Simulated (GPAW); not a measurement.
# Fe3Ge (Pm-3m) in GPAW: notebook

One crystal, Fe3Ge, is run at these levels: PBEsol, PBEsol+D3; tasks: relaxation of cell and atoms.

Everything below comes from runs of GPAW 26.7.0. Logs are shortened: lines on timing, memory, paths and dates and some standing lists are left out, and cuts for length are marked. The log counts tension as positive stress, the text compression.

## Step 1: The crystal as given

Symmetry: Pm-3m, No. 221, cubic system. The conventional cell has a = 3.661 Å, b = 3.661 Å, c = 3.661 Å, α = 90.00°, β = 90.00°, γ = 90.00°. Around Ge (site symmetry m-3m) lie 12 Fe at 2.59 Å. Fe (site symmetry 4/mmm) is surrounded by 4 Ge at 2.59 Å and 8 Fe at 2.59 Å.

The cell comes from a database or a generator and needn't be the stable form of this composition.

## Step 2: Relaxation of cell and atoms, PBEsol, collinear spin, ferromagnetic start

The input, run.py:

```python
from ase import Atoms
from ase.filters import FrechetCellFilter
from ase.io import write
from ase.optimize import BFGS
from gpaw import GPAW, PW, setup_paths

setup_paths.insert(0, '.')

atoms = Atoms(['Ge', 'Fe', 'Fe', 'Fe'],
              cell=[[3.66050052, 0.0, 0.0],
                    [0.0, 3.66050052, 0.0],
                    [0.0, 0.0, 3.66050052]],
              scaled_positions=[[0.0, 0.0, 0.0],
                                [0.5, 0.0, 0.5],
                                [0.5, 0.5, 0.0],
                                [0.0, 0.5, 0.5]],
              pbc=True)
atoms.set_initial_magnetic_moments([0.0, 3.0, 3.0, 3.0])

calc = GPAW(mode=PW(600),
            xc='PBEsol',
            kpts={'size': (7, 7, 7), 'gamma': True},
            occupations={'name': 'fermi-dirac', 'width': 0.05},
            nbands=30,
            convergence={'density': 1e-05, 'forces': 0.0001},
            maxiter=150,
            txt='gpaw.txt')
atoms.calc = calc
opt = BFGS(FrechetCellFilter(atoms), trajectory='relax.traj', logfile='-')
done = opt.run(fmax=0.02, steps=60)
calc.write('gs.gpw')
write('result.traj', atoms)
print('Converged:', done)
print('Cell:', atoms.cell.cellpar().round(4))
print('Volume:', round(atoms.get_volume(), 4))
print(atoms.get_scaled_positions().round(5))
```

Potentials or basis: PAW data sets generated in the run's folder for this functional, pw.

The run is started by

```
$ gpaw-setup -f PBEsol Fe Ge
$ OMP_NUM_THREADS=1 python run.py
```

gpaw.txt:

```text
__  _  _
 | _ |_)|_||  |
 |__||  | ||/\| - 26.7.0

Input parameters:
  mode=PW(ecut=600.0),
  convergence={'density': 1e-05, 'forces': 0.0001},
  kpts=MonkhorstPack(size=(7, 7, 7), gamma=True),
  maxiter=150,
  nbands=30,
  occupations=Occupations(name='fermi-dirac', width=0.05),
  xc=XC(name='PBEsol')

Diagonalizing LCAO Hamiltonian
Converting LCAO to pw mode
   .--------.
  /|        |
 * |        |
 |Fe        |
 | .-Fe-----.
 |/    Fe  /
 Ge-------*

Atoms  # Å, Bohr magnetons
|   | symbol |        x |        y |        z |    initial magnetic moments |
|---|--------|----------|----------|----------|-----------------------------|
| 0 |     Ge | 0.000000 | 0.000000 | 0.000000 | ( 0.0000,  0.0000,  0.0000) |
| 1 |     Fe | 1.830250 | 0.000000 | 1.830250 | ( 0.0000,  0.0000,  3.0000) |
| 2 |     Fe | 1.830250 | 1.830250 | 0.000000 | ( 0.0000,  0.0000,  3.0000) |
| 3 |     Fe | 0.000000 | 1.830250 | 1.830250 | ( 0.0000,  0.0000,  3.0000) |

Unit cell  # Å
| periodic |        x |        y |        z |  lengths |    angles |
|----------|----------|----------|----------|----------|-----------|
|      yes | 3.660501 | 0.000000 | 0.000000 | 3.660501 | 90.000000 |
|      yes | 0.000000 | 3.660501 | 0.000000 | 3.660501 | 90.000000 |
|      yes | 0.000000 | 0.000000 | 3.660501 | 3.660501 | 90.000000 |

Number of symmetries: 48
Symmetry operations  # r_c * U_cc + t_c -> r_c
|    | kind |            matrix            |
|----|------|------------------------------|
|  0 |  E   |  1, 0, 0,  0, 1, 0,  0, 0, 1 |
|  1 |  σ   |  1, 0, 0,  0, 1, 0,  0, 0,-1 |
|  2 |  σ   |  1, 0, 0,  0, 0, 1,  0, 1, 0 |
|  3 |  C4  |  1, 0, 0,  0, 0, 1,  0,-1, 0 |
|  4 |  C4  |  1, 0, 0,  0, 0,-1,  0, 1, 0 |
|  5 |  σ   |  1, 0, 0,  0, 0,-1,  0,-1, 0 |
|  6 |  σ   |  1, 0, 0,  0,-1, 0,  0, 0, 1 |
|  7 |  C2  |  1, 0, 0,  0,-1, 0,  0, 0,-1 |
|  8 |  σ   |  0, 1, 0,  1, 0, 0,  0, 0, 1 |
[... 241 lines left out ...]
No gap
No difference between direct/indirect transitions

Stress tensor  # eV/Ang^3
|        x |        y |        z |
|----------|----------|----------|
| 0.061816 | 0.000000 | 0.000000 |
| 0.000000 | 0.061816 | 0.000000 |
| 0.000000 | 0.000000 | 0.061816 |

Forces  # eV/Ang
|        x |        y |        z |
|----------|----------|----------|
|  0.00000 |  0.00000 |  0.00000 |  # Ge   0
| -0.00000 |  0.00000 |  0.00000 |  # Fe   1
| -0.00000 | -0.00000 |  0.00000 |  # Fe   2
| -0.00000 | -0.00000 | -0.00000 |  # Fe   3

Interpolating wave functions to new cell
   .--------.
  /|        |
 * |        |
 |Fe        |
 | .-Fe-----.
 |/   Fe   /
 Ge-------*

Atoms  # Å, Bohr magnetons
|   | symbol |         x |        y |        z |    initial magnetic moments |
|---|--------|-----------|----------|----------|-----------------------------|
| 0 |     Ge |  0.000000 | 0.000000 | 0.000000 | ( 0.0000,  0.0000, -0.0783) |
| 1 |     Fe |  1.825302 | 0.000000 | 1.825302 | ( 0.0000,  0.0000,  2.1596) |
| 2 |     Fe |  1.825302 | 1.825302 | 0.000000 | ( 0.0000,  0.0000,  2.1596) |
| 3 |     Fe | -0.000000 | 1.825302 | 1.825302 | ( 0.0000,  0.0000,  2.1596) |

Unit cell  # Å
| periodic |        x |        y |        z |  lengths |    angles |
|----------|----------|----------|----------|----------|-----------|
|      yes | 3.650605 | 0.000000 | 0.000000 | 3.650605 | 90.000000 |
|      yes | 0.000000 | 3.650605 | 0.000000 | 3.650605 | 90.000000 |
|      yes | 0.000000 | 0.000000 | 3.650605 | 3.650605 | 90.000000 |

Number of symmetries: 48
Symmetry operations  # r_c * U_cc + t_c -> r_c
|    | kind |            matrix            |
|----|------|------------------------------|
|  0 |  E   |  1, 0, 0,  0, 1, 0,  0, 0, 1 |
|  1 |  σ   |  1, 0, 0,  0, 1, 0,  0, 0,-1 |
|  2 |  σ   |  1, 0, 0,  0, 0, 1,  0, 1, 0 |
|  3 |  C4  |  1, 0, 0,  0, 0, 1,  0,-1, 0 |
|  4 |  C4  |  1, 0, 0,  0, 0,-1,  0, 1, 0 |
|  5 |  σ   |  1, 0, 0,  0, 0,-1,  0,-1, 0 |
|  6 |  σ   |  1, 0, 0,  0,-1, 0,  0, 0, 1 |
|  7 |  C2  |  1, 0, 0,  0,-1, 0,  0, 0,-1 |
|  8 |  σ   |  0, 1, 0,  1, 0, 0,  0, 0, 1 |
[... 239 lines left out ...]
No gap
No difference between direct/indirect transitions

Stress tensor  # eV/Ang^3
|         x |         y |        z |
|-----------|-----------|----------|
|  0.053654 | -0.000000 | 0.000000 |
| -0.000000 |  0.053654 | 0.000000 |
|  0.000000 |  0.000000 | 0.053654 |

Forces  # eV/Ang
|        x |       y |       z |
|----------|---------|---------|
|  0.00000 | 0.00000 | 0.00000 |  # Ge   0
|  0.00000 | 0.00000 | 0.00000 |  # Fe   1
|  0.00000 | 0.00000 | 0.00000 |  # Fe   2
| -0.00000 | 0.00000 | 0.00000 |  # Fe   3

Interpolating wave functions to new cell

        Fe
            Fe
             Fe
       Ge

Atoms  # Å, Bohr magnetons
|   | symbol |         x |        y |         z |    initial magnetic moments |
|---|--------|-----------|----------|-----------|-----------------------------|
| 0 |     Ge |  0.000000 | 0.000000 | -0.000000 | ( 0.0000,  0.0000, -0.0780) |
| 1 |     Fe |  1.794962 | 0.000000 |  1.794962 | ( 0.0000,  0.0000,  2.1482) |
| 2 |     Fe |  1.794962 | 1.794962 | -0.000000 | ( 0.0000,  0.0000,  2.1482) |
| 3 |     Fe | -0.000000 | 1.794962 |  1.794962 | ( 0.0000,  0.0000,  2.1482) |

Unit cell  # Å
| periodic |         x |         y |        z |  lengths |    angles |
|----------|-----------|-----------|----------|----------|-----------|
|      yes |  3.589923 |  0.000000 | 0.000000 | 3.589923 | 90.000000 |
|      yes |  0.000000 |  3.589923 | 0.000000 | 3.589923 | 90.000000 |
|      yes | -0.000000 | -0.000000 | 3.589923 | 3.589923 | 90.000000 |

Number of symmetries: 48
Symmetry operations  # r_c * U_cc + t_c -> r_c
|    | kind |            matrix            |
|----|------|------------------------------|
|  0 |  E   |  1, 0, 0,  0, 1, 0,  0, 0, 1 |
|  1 |  σ   |  1, 0, 0,  0, 1, 0,  0, 0,-1 |
|  2 |  σ   |  1, 0, 0,  0, 0, 1,  0, 1, 0 |
|  3 |  C4  |  1, 0, 0,  0, 0, 1,  0,-1, 0 |
|  4 |  C4  |  1, 0, 0,  0, 0,-1,  0, 1, 0 |
|  5 |  σ   |  1, 0, 0,  0, 0,-1,  0,-1, 0 |
|  6 |  σ   |  1, 0, 0,  0,-1, 0,  0, 0, 1 |
|  7 |  C2  |  1, 0, 0,  0,-1, 0,  0, 0,-1 |
|  8 |  σ   |  0, 1, 0,  1, 0, 0,  0, 0, 1 |
[... 240 lines left out ...]
No gap
No difference between direct/indirect transitions

Stress tensor  # eV/Ang^3
|         x |         y |         z |
|-----------|-----------|-----------|
| -0.006386 |  0.000000 |  0.000000 |
|  0.000000 | -0.006386 |  0.000000 |
|  0.000000 |  0.000000 | -0.006386 |

Forces  # eV/Ang
|        x |        y |       z |
|----------|----------|---------|
|  0.00000 |  0.00000 | 0.00000 |  # Ge   0
| -0.00000 | -0.00000 | 0.00000 |  # Fe   1
| -0.00000 |  0.00000 | 0.00000 |  # Fe   2
|  0.00000 | -0.00000 | 0.00000 |  # Fe   3

Interpolating wave functions to new cell

        Fe
            Fe
             Fe
       Ge

Atoms  # Å, Bohr magnetons
|   | symbol |        x |         y |         z |    initial magnetic moments |
|---|--------|----------|-----------|-----------|-----------------------------|
| 0 |     Ge | 0.000000 |  0.000000 |  0.000000 | ( 0.0000,  0.0000, -0.0744) |
| 1 |     Fe | 1.798023 | -0.000000 |  1.798023 | ( 0.0000,  0.0000,  2.0902) |
| 2 |     Fe | 1.798023 |  1.798023 | -0.000000 | ( 0.0000,  0.0000,  2.0902) |
| 3 |     Fe | 0.000000 |  1.798023 |  1.798023 | ( 0.0000,  0.0000,  2.0902) |

Unit cell  # Å
| periodic |         x |         y |        z |  lengths |    angles |
|----------|-----------|-----------|----------|----------|-----------|
|      yes |  3.596046 | -0.000000 | 0.000000 | 3.596046 | 90.000000 |
|      yes |  0.000000 |  3.596046 | 0.000000 | 3.596046 | 90.000000 |
|      yes | -0.000000 |  0.000000 | 3.596046 | 3.596046 | 90.000000 |

Number of symmetries: 48
Symmetry operations  # r_c * U_cc + t_c -> r_c
|    | kind |            matrix            |
|----|------|------------------------------|
|  0 |  E   |  1, 0, 0,  0, 1, 0,  0, 0, 1 |
|  1 |  σ   |  1, 0, 0,  0, 1, 0,  0, 0,-1 |
|  2 |  σ   |  1, 0, 0,  0, 0, 1,  0, 1, 0 |
|  3 |  C4  |  1, 0, 0,  0, 0, 1,  0,-1, 0 |
|  4 |  C4  |  1, 0, 0,  0, 0,-1,  0, 1, 0 |
|  5 |  σ   |  1, 0, 0,  0, 0,-1,  0,-1, 0 |
|  6 |  σ   |  1, 0, 0,  0,-1, 0,  0, 0, 1 |
|  7 |  C2  |  1, 0, 0,  0,-1, 0,  0, 0,-1 |
|  8 |  σ   |  0, 1, 0,  1, 0, 0,  0, 0, 1 |
[... 239 lines left out ...]
No gap
No difference between direct/indirect transitions

Stress tensor  # eV/Ang^3
|         x |         y |        z |
|-----------|-----------|----------|
|  0.000457 | -0.000000 | 0.000000 |
| -0.000000 |  0.000457 | 0.000000 |
|  0.000000 |  0.000000 | 0.000457 |

Forces  # eV/Ang
|        x |        y |       z |
|----------|----------|---------|
|  0.00000 |  0.00000 | 0.00000 |  # Ge   0
| -0.00000 | -0.00000 | 0.00000 |  # Fe   1
| -0.00000 |  0.00000 | 0.00000 |  # Fe   2
|  0.00000 | -0.00000 | 0.00000 |  # Fe   3

# Writing to gs.gpw (mode='')
```

Run time: 2 min. Hardware: 1 thread of AMD EPYC 7R43 (Zen 3), shared host; peak memory 0.27 GiB.

What came out:

- Free energy: -34.5288 eV
- Relaxed volume: 11.63 Å³/atom
- Relaxed cell: a = 3.596 Å, b = 3.596 Å, c = 3.596 Å, α = 90.00°, β = 90.00°, γ = 90.00°
- Space group after relaxing (to 0.05 Å): Pm-3m (No. 221)
- Energy gained by relaxing: 20.6 meV/atom
- Ionic steps: 4
- Pressure after relaxing: -0.1 GPa
- Band gap on the k mesh: none (metal or under the smearing width)
- Net moment: 6.24 μB per cell
- Site moments: Ge -0.07; Fe +2.10 μB

Step by step:
| step | energy change (eV) | largest force (eV/Å) | pressure (GPa) | volume (Å³) |
| --- | --- | --- | --- | --- |
| 1 | 0.0000 | 0.0000 | -9.90 | 49.05 |
| 2 | -0.0228 | 0.0000 | -8.60 | 48.65 |
| 3 | -0.0816 | 0.0000 | 1.02 | 46.27 |
| 4 | -0.0826 | 0.0000 | -0.07 | 46.50 |

Final structure:
```xyz
4
Lattice="3.5960 0.0000 0.0000 0.0000 3.5960 0.0000 0.0000 0.0000 3.5960" Properties=species:S:1:pos:R:3 pbc="T T T"
Ge    0.0000    0.0000    0.0000
Fe    1.7980    0.0000    1.7980
Fe    1.7980    1.7980    0.0000
Fe    0.0000    1.7980    1.7980
```

Levels at points of the mesh, in eV from the Fermi level:
Spin up:
| k point | band 15 | band 16 | band 17 | band 18 | band 19 | band 20 |
| --- | --- | --- | --- | --- | --- | --- |
| (0.00, 0.00, 0.00) | -1.29 | -0.54 | -0.16 | -0.16 | -0.16 | 3.52 |
Spin down:
| k point | band 8 | band 9 | band 10 | band 11 | band 12 | band 13 | band 14 | band 15 |
| --- | --- | --- | --- | --- | --- | --- | --- | --- |
| (0.00, 0.00, 0.00) | -1.22 | -1.22 | -1.22 | 0.14 | 0.14 | 0.14 | 1.33 | 1.33 |

Caveat: each step starts from the last one's moments, so a moment once lost doesn't come back; the real-space grid changes only in steps as the cell moves.

## Step 3: Relaxation of cell and atoms, PBEsol+D3, collinear spin, ferromagnetic start

run.py, as its differences from that of step 2:

```diff
@@ -1,2 +1,3 @@
 from ase import Atoms
+from ase.calculators.mixing import SumCalculator
 from ase.filters import FrechetCellFilter
@@ -4,2 +5,3 @@
 from ase.optimize import BFGS
+from dftd3.ase import DFTD3
 from gpaw import GPAW, PW, setup_paths
@@ -27,3 +29,3 @@
             txt='gpaw.txt')
-atoms.calc = calc
+atoms.calc = SumCalculator([calc, DFTD3(method='pbesol', damping='d3zero')])
 opt = BFGS(FrechetCellFilter(atoms), trajectory='relax.traj', logfile='-')
```

Potentials or basis: PAW data sets generated in the run's folder for this functional, pw.

The run is started by

```
$ gpaw-setup -f PBEsol Fe Ge
$ OMP_NUM_THREADS=1 python run.py
```

Wall time 2.3 min (1 thread of AMD EPYC 7R43 (Zen 3), shared host); peak memory 0.31 GiB.

It converged, with:

```yaml
Free_energy: -35.6135 eV
Relaxed_volume: 11.35 Å³/atom
Relaxed_cell: a = 3.567 Å, b = 3.567 Å, c = 3.567 Å, α = 90.00°, β = 90.00°, γ = 90.00°
Space_group_after_relaxing_to_0.05_Å: Pm-3m (No. 221)
Energy_gained_by_relaxing: 43.4 meV/atom
Ionic_steps: 4
Pressure_after_relaxing: -0.1 GPa
Band_gap_on_the_k_mesh: none (metal or under the smearing width)
Net_moment: 6.17 μB per cell
Site_moments: Ge -0.07; Fe +2.07 μB
Dispersion_energy_per_atom: -0.276 eV
```

The path:
```tsv
step	energy change (eV)	largest force (eV/Å)	pressure (GPa)	volume (Å³)
1	0.0000	0.0000	-14.21	49.05
2	-0.0472	0.0000	-12.46	48.48
3	-0.1702	0.0000	2.12	44.93
4	-0.1738	0.0000	-0.15	45.40
```

Final structure:
```
CELL_PARAMETERS angstrom
3.56736 0.00000 0.00000
0.00000 3.56736 0.00000
0.00000 0.00000 3.56736
ATOMIC_POSITIONS crystal
Ge 0.00000 0.00000 0.00000
Fe 0.50000 0.00000 0.50000
Fe 0.50000 0.50000 0.00000
Fe 0.00000 0.50000 0.50000
```

Levels at points of the mesh, in eV from the Fermi level:
Spin up:
```tsv
k point	band 15	band 16	band 17	band 18	band 19	band 20
(0.00, 0.00, 0.00)	-1.25	-0.47	-0.09	-0.09	-0.09	3.78
```
Spin down:
| k point | band 8 | band 9 | band 10 | band 11 | band 12 | band 13 | band 14 | band 15 |
| --- | --- | --- | --- | --- | --- | --- | --- | --- |
| (0.00, 0.00, 0.00) | -1.21 | -1.21 | -1.21 | 0.12 | 0.12 | 0.12 | 1.35 | 1.35 |

Caveat: each step starts from the last one's moments, so a moment once lost doesn't come back; the real-space grid changes only in steps as the cell moves; pairwise dispersion overbinds metals, which lowers pressure and volume.
